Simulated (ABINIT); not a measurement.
Runs of ABINIT 10.8.3 (patched build) on Fe. Symmetry: Im-3m, No. 229, cubic system. The conventional cell has a = 2.886 Å, b = 2.886 Å, c = 2.886 Å, α = 90.00°, β = 90.00°, γ = 90.00°. Fe (site symmetry m-3m) has 8 Fe at 2.50 Å as nearest neighbours. 

```tsv
task	level	potentials or basis	k mesh	cutoff (eV)	fine-grid cutoff	mesh quality	gap on the mesh (eV)	pressure (GPa)	moment (μB)
band structure	SOGGA	JTH PAW PBE v2.0	13 × 13 × 13	707	1306.15 eV	not flagged	none	-19.5	(c)
band structure	PW91	JTH PAW PBE v2.0	13 × 13 × 13	707	1306.15 eV	not flagged	none	(a)	2.23
single point	LDA	JTH PAW LDA v2.0	5 × 5 × 5	463	925.187 eV	coarse	none	-	2.03
band structure	RPBE	JTH PAW PBE v2.0	13 × 13 × 13	707	1306.15 eV	not flagged	none	-4.4	2.31
band structure	AM05	JTH PAW PBE v2.0	13 × 13 × 13	707	1306.15 eV	not flagged	none	-17.6	(b)
```

Alike in all rows: spin collinear, ferromagnetic start; cell as given; smearing fermi-dirac 0.05 eV.

Task: Fill in the values left out.

Result: (a) -10.9; (b) 2.34; (c) 2.29.

Caveats: some runs use coarse meshes; so large a pressure means that the cell lies far from this level's equilibrium, or that cutoff or potentials fall short (some runs); the potentials were made for another functional, which shifts forces and pressure (some runs); the PAW data sets were made with another functional, which shifts forces and pressure a little (some runs).

A gap of «none» marks a metal or a gap under the smearing width.

Runs at the PBE level aren't shown here.

Wall times: LDA single point, 3.6 s; RPBE band structure, 56 s; SOGGA band structure, 59 s; PW91 band structure, 63 s; AM05 band structure, 89 s. They ran on one thread of Arm Neoverse V1. Launch command: `abinit run.abi > log 2>&1`. This isn't a like-for-like benchmark. The hosts were shared with other jobs.
